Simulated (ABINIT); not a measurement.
Here is an ABINIT 10.8.3 (patched build) calculation.

The input run.abi:

```
ndtset 2

pp_dirpath "./"
pseudos "72_Hf_12_2.3_3.0_pbe_n_v1.0.psp8, 16_S_6_1.8_1.9_pbe_n_v1.0.psp8"

acell 3*1.0
rprim
     6.8779684858     0.0000000000     0.0000000000
    -3.4389842429     5.9564954351     0.0000000000
     0.0000000000     0.0000000000    11.4433545989
ntypat 2
znucl 72 16
natom 3
typat 1 2 2
xred
     0.0000000000     0.0000000000     0.0000000000
     0.3333333333     0.6666666667     0.2360479500
     0.6666666667     0.3333333333     0.7639520500

ecut 23.0

ixc 11

occopt 3
tsmear 0.05 eV

nstep 100

iomode 3
prtwf 0
prteig 0
prtebands 0
enunit 2
prtden1 1
prtvha1 1
prtvclmb1 1
prtpot1 1
prtelf1 1

kptopt1 1
ngkpt1 8 8 5
nshiftk1 1
shiftk1 0.0 0.0 0.0
nband1 16
tolvrs1 1.0e-10

iscf2 -2
getden2 1
nband2 20
nbdbuf2 2
tolwfr2 1.0e-12
kptopt2 -7
ndivsm2 8
prteig2 1
prtvol2 -3
kptbounds2
     0.0000000000     0.0000000000     0.0000000000
     0.5000000000     0.0000000000     0.0000000000
     0.3333333333     0.3333333333     0.0000000000
     0.0000000000     0.0000000000     0.0000000000
     0.0000000000     0.0000000000     0.5000000000
     0.5000000000     0.0000000000     0.5000000000
     0.3333333333     0.3333333333     0.5000000000
     0.0000000000     0.0000000000     0.5000000000
```

Potentials or basis: SPMS NC PBE v1.0.

The run is started by

```console
$ abinit run.abi > log 2>&1
```

Problem. What does it give for the pressure?

Solution. 1.7 GPa.

Problem. Predict the band gap on the k mesh.

Solution. 1.23 eV, indirect (least direct gap 1.95 eV).

Problem. Predict the largest force.

Solution. 0.197 eV/Å.

Stress tensor (GPa, compression positive):
```
1.47 0.00 0.00
0.00 1.47 0.00
0.00 0.00 2.28
```

Caveat: spin-orbit coupling is left out, which moves the levels of the heavy elements; this functional lacks dispersion, which binds the layers, so the pressure and a relaxed spacing across them are unreliable.

**What was measured.**

“Stress-Tuned Optical Transitions in Layered 1T-MX2 (M= Hf, Zr, Sn; X= S, Se) Crystals”, 2022, arxiv:2210.12074 quotes, for a bulk crystal of HfS2: band gap 1.96 eV (indirect).

Measured gap of HfS2: 1.96 eV (indirect; quoted in “Stress-Tuned Optical Transitions in Layered 1T-MX2 (M= Hf, Zr, Sn; X= S, Se) Crystals”, 2022, arxiv:2210.12074). This calculation gives 1.21 eV (-0.75 eV). Spin-orbit coupling on Hf is left out. The value is that of PBE, without temperature or zero-point motion. Semilocal functionals fall short of measured gaps as a rule. The cell is a database's relaxed one, not the measured one, which moves gaps too.

Cost: the PBE band structure behind this (3 atoms in its input) needed 2 min (wall time) on one thread of Arm Neoverse V2. The host was shared with other jobs.
